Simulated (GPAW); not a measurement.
The system is HgS.

```
CELL_PARAMETERS angstrom
0.00000 2.79076 2.79076
2.79076 0.00000 2.79076
2.79076 2.79076 0.00000
ATOMIC_POSITIONS crystal
Hg 0.00000 0.00000 0.00000
S 0.50000 0.50000 0.50000
```

Measurements of this composition are mostly on another form, of space group No. 152.

| Item | Value |
| --- | --- |
| Program | GPAW 26.7.0 |
| Task | relaxation of cell and atoms |
| Functional | LDA |
| Potentials or basis | the program's PAW data sets (release 1.2.1) made for this functional |
| Cutoff | 600 eV |
| Basis | pw |
| k mesh | 8 × 8 × 8 |
| Occupations | fermi-dirac, width 0.05 eV |
| Spin | no spin polarisation |

At the start: pressure -6.7 GPa; volume 21.74 Å³/atom.

How do energy, volume and symmetry change on relaxing?

Over 11 steps the energy falls by 44.0 meV/atom and the volume is 19.72 Å³/atom (-9.3 %); space group Fm-3m (No. 225, to 0.05 Å).

The path:
| step | energy change (eV) | largest force (eV/Å) | pressure (GPa) | volume (Å³) |
| --- | --- | --- | --- | --- |
| 1 | 0.0000 | 0.0000 | -6.74 | 43.47 |
| 2 | -0.0233 | 0.0000 | -5.96 | 42.88 |
| 3 | -0.0578 | 0.0000 | -4.32 | 41.79 |
| 4 | -0.0841 | 0.0000 | -1.75 | 40.39 |
| 5 | -0.0845 | 0.0000 | 1.64 | 38.91 |
| 6 | -0.0848 | 0.0000 | 1.57 | 38.93 |
| 7 | -0.0853 | 0.0000 | 1.42 | 38.99 |
| 8 | -0.0860 | 0.0000 | 1.22 | 39.07 |
| 9 | -0.0868 | 0.0000 | 0.96 | 39.18 |
| 10 | -0.0875 | 0.0000 | 0.66 | 39.30 |
| 11 | -0.0880 | 0.0000 | 0.34 | 39.43 |

Final structure:
```xyz
2
Lattice="0.0000 2.7016 2.7016 2.7016 0.0000 2.7016 2.7016 2.7016 0.0000" Properties=species:S:1:pos:R:3 pbc="T T T"
Hg    0.0000    0.0000    0.0000
S     2.7016    2.7016    2.7016
```

Caveat: the real-space grid changes only in steps as the cell moves.

The LDA cell relaxation behind this (2 atoms in its input) took 4 min of wall time on one thread of Arm Neoverse N1. The host was shared with other jobs, which can slow a run.
